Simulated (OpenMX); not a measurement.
TiNi:

```
Ni Ti
1.0
     2.98807    0.00000    0.00000
     0.00000    2.98807    0.00000
     0.00000    0.00000    2.98807
Ni Ti
1 1
Direct
  0.00000 0.00000 0.00000
  0.50000 0.50000 0.50000
```

The cell comes from a database or a generator and needn't be the stable form of this composition.

```yaml
Program: OpenMX 3.8.5
Task: single point
Functional: PBE
Potentials_or_basis: OpenMX 2013 PBE set, Ni6.0H-s3p2d2, Ti7.0-s3p2d2, grid cutoff 500 Ry
k_mesh: 9 × 9 × 9
Occupations: fermi-dirac, width 0.05 eV
Spin: collinear spin, ferromagnetic start
Starting_moments: "[1.0, 1.0] μB"
```

On this cell: pressure 3.0 GPa; largest force zero by symmetry; net moment 0.00 μB per cell; band gap on the k mesh none (metal or under the smearing width).

The same run follows on a disturbed copy (atoms moved at random, drawn with an rms of 0.05 Å):

```
CELL_PARAMETERS angstrom
2.98807 0.00000 0.00000
0.00000 2.98807 0.00000
0.00000 0.00000 2.98807
ATOMIC_POSITIONS crystal
Ni 0.98114 0.00126 0.98664
Ti 0.50187 0.49515 0.50955
```

Q: What does the disturbed cell give?

A: The energy (extrapolated to zero smearing) moves by +11.7 meV/atom; pressure 3.4 GPa; largest force 0.523 eV/Å; net moment 0.00 μB per cell; band gap on the k mesh none (metal or under the smearing width).

Forces on the atoms (eV/Å):
```
Ni   0.346 -0.120  0.374
Ti  -0.329  0.102 -0.365
```

Caveats: the basis of atomic orbitals isn't converged, which shifts pressures, moduli and gaps.

Of two timed runs behind this (PBE single point; inputs of 2 atoms), the shorter needed 6.6 min of wall time and the longer 7.2 min, on one thread of Intel Xeon 6975P-C (Granite Rapids). Launch command: `openmx TiNi.dat -nt 1 > TiNi.std`. The hosts were shared, so the times are rough.
